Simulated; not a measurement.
Predict the output of the script below (unnamed code through its Python package).

`orders_cuni.py`:
```python
# -*- coding: utf-8 -*-
'''Magnetic orders of CuNi compared.'''

from dataclasses import dataclass
import warnings

import dft as az
import numpy as np


@dataclass
class Settings:
    functional: str = 'pbesol'
    cutoff: int = 510
    mesh: tuple[int, ...] = (13, 7, 13)
    smearing: str = 'fermi_dirac'


settings = Settings()


def count_gap(report):
    # lowest empty less highest filled band, counting bands; zero where they overlap
    return max(report.get('gap_by_band_count_ev') or 0.0, 0.0)

CELL = [
    (1.23899, 0.71533, 4.07152),
    (-2.47797, 1.43066, 8.14303),
    (0.0, -1.43066, 4.07152),
]
ATOMS = [
    ('Cu', (0.0, 0.0, 0.0)),
    ('Ni', (0.5, 0.25, 0.5)),
    ('Cu', (0.0, 0.5, 0.0)),
    ('Ni', (0.5, 0.75, 0.5)),
]


def ordered(moments):
    crystal = az.Crystal(lattice=az.Lattice.of(CELL))
    for (symbol, position), moment in zip(ATOMS, moments):
        crystal = crystal.atom(symbol, position, moment=moment or None)
    return crystal

warnings.simplefilter('ignore', az.DeckWarning)

# starting moments in muB, one an atom
orders = {
    'FM': [0, 1.5, 0, 1.5],
    'AFM': [0, 1.5, 0, -1.5],
}

rows = []
for label, moments in orders.items():
    calculation = (
        ordered(moments).calculation()
        .functional(settings.functional)
        .pseudopotentials('paw')
        .basis(settings.cutoff)
        .kpoints(*settings.mesh)
        .occupations(settings.smearing, width=100 * az.meV)
        .spin('collinear')
        .band_table()
    )
    report = calculation.run(threads=1, pin='off').report
    rows.append((label, report['free_energy_ev'], report['magnetization_mub'], report['absolute_magnetization_mub'], max(abs(m) for m in report['site_moments_mub']), count_gap(report)))
    print(label, 'site moments:', [round(m, 2) for m in report['site_moments_mub']])

lowest = min(row[1] for row in rows)
rows = [(row[0], 1000 * (row[1] - lowest) / 2, *row[2:]) for row in sorted(rows, key=lambda row: row[1])]
for row in rows:
    print('; '.join(f'{name} = {round(v, 4) if isinstance(v, float) else v}' for name, v in zip(['order', 'meV/magnetic atom', 'net muB', 'absolute muB', 'largest site muB', 'gap by band count eV'], row)))
print('lowest of these starts:', rows[0][0])
```

```console
$ python orders_cuni.py
RunWarning: iteration 1: there is no memory in which an SCF minimises its free energy, or in which one mixes in the place of another whose close was not accepted (`scf.algorithm`, `scf.convergence.dm_fallback`, `scf.lower_state_search`): it takes a memory [...]
RunWarning: the run takes no state from an SCF towards Hund's moment on open shells that bore less, with the run's symmetry operations kept: the memory left no room for the minimisation of its SCF, so that no field was tried
RunWarning: the starting moments were not kept: the SCF closed with an absolute magnetisation of 7.7e-6 μB, where they sum to 3 μB in size (2 sites). That is at most 0.1 of that sum. Measured as dr2_m measures the in/out step, that magnetisation stands [...]
FM site moments: [0.0, -0.0, 0.0, -0.0]
AFM site moments: [0.0, -0.0, -0.0, 0.0]
order = FM; meV/magnetic atom = 0.0; net muB = -0.0; absolute muB = 0.0; largest site muB = 0.0; gap by band count eV = 0.0
order = AFM; meV/magnetic atom = 0.0; net muB = 0.0; absolute muB = 0.0; largest site muB = 0.0; gap by band count eV = 0.0
lowest of these starts: FM
```
(Warnings from the package without file and line, shortened, repeats left out.)

Reading the output:
- The SCF didn't keep the moments it started from (some shrank, vanished or turned); what is printed is the state reached.
- For a metal this k-point mesh is coarse: on a finer one energies can move by several to tens of meV an atom and pressures by half a GPa or more, differences at one mesh by less.
- A gap by band count of zero or less means overlapping bands, a metal.
- The structure comes from a database of computed cells and needn't be a stable or known phase.
- Gaps and levels are Kohn-Sham values on a finite set of k-points.
- Each row is the state reached from that start at the given structure, not necessarily the lowest of its order; other orders weren't tried.
- The script silences the warnings on its input, which a real study should read.
- The whole script took 5.5 min on 1 thread of Intel(R) Xeon(R) Platinum 8488C (Sapphire Rapids) (shared host), peak memory 1.8 GiB.
